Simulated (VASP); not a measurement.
The system is LaTe.

```
CELL_PARAMETERS angstrom
0.00000 3.21800 3.21800
3.21800 0.00000 3.21800
3.21800 3.21800 0.00000
ATOMIC_POSITIONS crystal
La 0.00000 0.00000 0.00000
Te 0.50000 0.50000 0.50000
```

| Property | Result |
| --- | --- |
| Program | VASP 6.6.1 |
| Task | relaxation of cell and atoms |
| Functional | vdW-DF |
| Potentials or basis | VASP PAW PBE potentials, release 64 (La, Te) |
| Cutoff | 600 eV |
| k mesh | 7 × 7 × 7 |
| Occupations | fermi-dirac, width 0.05 eV |
| Spin | no spin polarisation |

At the start: pressure 4.1 GPa; volume 33.32 Å³/atom.

**Question.** Where does the relaxation end?

**Answer.** Over 3 steps the energy falls by 29.1 meV/atom and the volume is 35.78 Å³/atom (+7.4 %); space group Fm-3m (No. 225, to 0.05 Å).

The path:
| step | energy change (eV) | largest force (eV/Å) | pressure (GPa) | volume (Å³) |
| --- | --- | --- | --- | --- |
| 1 | 0.0000 | 0.0000 | 4.06 | 66.65 |
| 2 | -0.0331 | 0.0000 | -2.13 | 75.13 |
| 3 | -0.0582 | 0.0000 | -0.01 | 71.56 |

Final structure:
```cif
data_structure
_symmetry_space_group_name_H-M 'P 1'
_symmetry_Int_Tables_number 1
_cell_length_a 4.6600
_cell_length_b 4.6600
_cell_length_c 4.6600
_cell_angle_alpha 60.000
_cell_angle_beta 60.000
_cell_angle_gamma 60.000
_cell_volume 71.56
loop_
_atom_site_label
_atom_site_type_symbol
_atom_site_fract_x
_atom_site_fract_y
_atom_site_fract_z
_atom_site_occupancy
La1 La 0.00000 0.00000 0.00000 1
Te1 Te 0.50000 0.50000 0.50000 1
```

Caveat: the PAW data sets were made with another functional, which shifts forces and pressure a little.

Timing: the vdW-DF cell relaxation behind this (2 atoms in its input) took 4.6 min (wall time) on one MPI rank of Intel Xeon Platinum 8259CL (Skylake/Cascade Lake). The command was `mpirun -np 1 vasp_std > vasp.out`. The host was shared with other jobs, which can slow a run.
